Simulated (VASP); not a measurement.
# Find the fault: MoS₂, electric field gradients

MoS₂, P6_3/mmc (no. 194), 6 atoms in the cell. PBEsol, electric field gradients; PAW potentials Mo_sv, S (PBE set).

The run ends normally, but its results are wrong: Vzz off by up to 0.38 V/Å².

The input:

INCAR:
```
GGA      = PS             # functional
PREC     = Accurate       # precision mode
ENCUT    = 400            # plane-wave cutoff, eV
EDIFF    = 0.01           # SCF threshold, eV
LREAL    = F              # projectors in reciprocal space
LASPH    = T              # aspherical terms in the spheres
ALGO     = Normal         # electronic algorithm
NELM     = 120            # most SCF steps
LWAVE    = F              # write WAVECAR
LCHARG   = F              # write CHGCAR
ISMEAR   = 0              # smearing method
SIGMA    = 0.02           # smearing width, eV
LEFG     = T            
QUAD_EFG = -22 -67.8    
KPAR     = 4             
```

KPOINTS:
```
Automatic mesh
0
Gamma
  11 11 3
  0 0 0
```

POSCAR:
```
MoS2
1.0
    3.1690000000      0.0000000000      0.0000000000
   -1.5845000000      2.7444345046      0.0000000000
    0.0000000000      0.0000000000     12.3240000000
Mo S
2 4
Direct
    0.6666666667      0.3333333333      0.7500000000
    0.3333333333      0.6666666667      0.2500000000
    0.6666666667      0.3333333333      0.3770000000
    0.3333333333      0.6666666667      0.8770000000
    0.6666666667      0.3333333333      0.1230000000
    0.3333333333      0.6666666667      0.6230000000
```

Commands:
```
cat potpaw_PBE.64/Mo_sv/POTCAR potpaw_PBE.64/S/POTCAR > POTCAR
mpirun -np 4 vasp_std > vasp.out
```

## Answer

Cause: threshold far too loose.

Changes that mend it:
```
- EDIFF = 0.01
+ EDIFF = 1e-07
```

The working inputs serve as the yardstick here. Their own meshes and cutoffs needn't be converged.

Time and hardware: 3 timed runs behind this (inputs of 6 atoms) took 38 s to 16 min of wall time each, on 4 MPI ranks of AMD EPYC 7R43 (Zen 3). Among them: PBEsol relaxation, 16 min. The hosts were shared with other jobs.
